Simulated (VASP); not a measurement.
# WC: X-ray absorption at a core edge

WC, P-6m2 (no. 187), 36 atoms in the cell. PBE, X-ray absorption, initial state without a core hole; PAW potentials C_GW, W_sv_GW (PBE set).

Element with the hole: C; Shell: 1s; Excited electron: none; Cell repeated: 3 × 3 × 2.

## Input

INCAR:
```
GGA = PE ; PREC = Normal
ENCUT = 450 ; EDIFF = 1E-5
LREAL = Auto ; LASPH = True
ALGO = Normal ; NELM = 120
LWAVE = False ; LCHARG = False
ISMEAR = 0 ; SIGMA = 0.1
ICORELEVEL = 1 ; CLNT = 1
CLN = 1 ; CLL = 0
CLZ = 1 ; CH_LSPEC = True
CH_SIGMA = 0.3 ; CH_NEDOS = 2000
CH_AMPLIFICATION = 360.0 ; NBANDS = 429
```

KPOINTS:
```
k-points
0
Gamma
  2 2 3
```

POSCAR:
```
WC
1.0
    8.7195000000      0.0000000000      0.0000000000
   -4.3597500000      7.5513085083      0.0000000000
    0.0000000000      0.0000000000      5.6732000000
C C W
1 17 18
Direct
    0.2222222222      0.1111111111      0.2500000000
    0.2222222222      0.1111111111      0.7500000000
    0.2222222222      0.4444444444      0.2500000000
    0.2222222222      0.4444444444      0.7500000000
    0.2222222222      0.7777777778      0.2500000000
    0.2222222222      0.7777777778      0.7500000000
    0.5555555556      0.1111111111      0.2500000000
    0.5555555556      0.1111111111      0.7500000000
    0.5555555556      0.4444444444      0.2500000000
    0.5555555556      0.4444444444      0.7500000000
    0.5555555556      0.7777777778      0.2500000000
    0.5555555556      0.7777777778      0.7500000000
    0.8888888889      0.1111111111      0.2500000000
    0.8888888889      0.1111111111      0.7500000000
    0.8888888889      0.4444444444      0.2500000000
    0.8888888889      0.4444444444      0.7500000000
    0.8888888889      0.7777777778      0.2500000000
    0.8888888889      0.7777777778      0.7500000000
    0.0000000000      0.0000000000      0.0000000000
    0.0000000000      0.0000000000      0.5000000000
    0.0000000000      0.3333333333      0.0000000000
    0.0000000000      0.3333333333      0.5000000000
    0.0000000000      0.6666666667      0.0000000000
    0.0000000000      0.6666666667      0.5000000000
    0.3333333333      0.0000000000      0.0000000000
    0.3333333333      0.0000000000      0.5000000000
    0.3333333333      0.3333333333      0.0000000000
    0.3333333333      0.3333333333      0.5000000000
    0.3333333333      0.6666666667      0.0000000000
    0.3333333333      0.6666666667      0.5000000000
    0.6666666667      0.0000000000      0.0000000000
    0.6666666667      0.0000000000      0.5000000000
    0.6666666667      0.3333333333      0.0000000000
    0.6666666667      0.3333333333      0.5000000000
    0.6666666667      0.6666666667      0.0000000000
    0.6666666667      0.6666666667      0.5000000000
```

Commands:
```
cat potpaw_PBE.64/C_GW/POTCAR potpaw_PBE.64/C_GW/POTCAR potpaw_PBE.64/W_sv_GW/POTCAR > POTCAR
mpirun -np 4 vasp_std > vasp.out
```

## Result

- Onset on the program's own scale (eV): 288.7
- Main peak above the onset (eV): 3.0

Peaks of the broadened spectrum:

| Above the onset (eV) | Height relative to the largest peak |
|---|---|
| 3.0 | 1.00 |
| 4.3 | 0.94 |
| 7.7 | 0.58 |
| 10.3 | 0.69 |
| 14.0 | 0.78 |

Spectrum, largest value 1:

| Energy from the onset (eV) | Intensity |
|---|---|
| -3 | 0.05 |
| -2 | 0.08 |
| -1 | 0.21 |
| 0 | 0.49 |
| 1 | 0.76 |
| 2 | 0.85 |
| 3 | 1.00 |
| 4 | 0.93 |
| 5 | 0.80 |
| 6 | 0.44 |
| 7 | 0.49 |
| 8 | 0.56 |
| 9 | 0.40 |
| 10 | 0.65 |
| 11 | 0.57 |
| 12 | 0.36 |
| 13 | 0.53 |
| 14 | 0.78 |
| 15 | 0.60 |
| 16 | 0.54 |
| 17 | 0.45 |
| 18 | 0.28 |
| 19 | 0.14 |
| 20 | 0.25 |

The onset is where the spectrum, broadened by 0.6 eV, first reaches half the height of its first peak; its absolute energy rests on the level of a frozen core, so only differences between like runs count.

VASP 6.6.1 took 120 s on 4 cores (Intel Xeon 6975P-C (Granite Rapids)), a shared host.
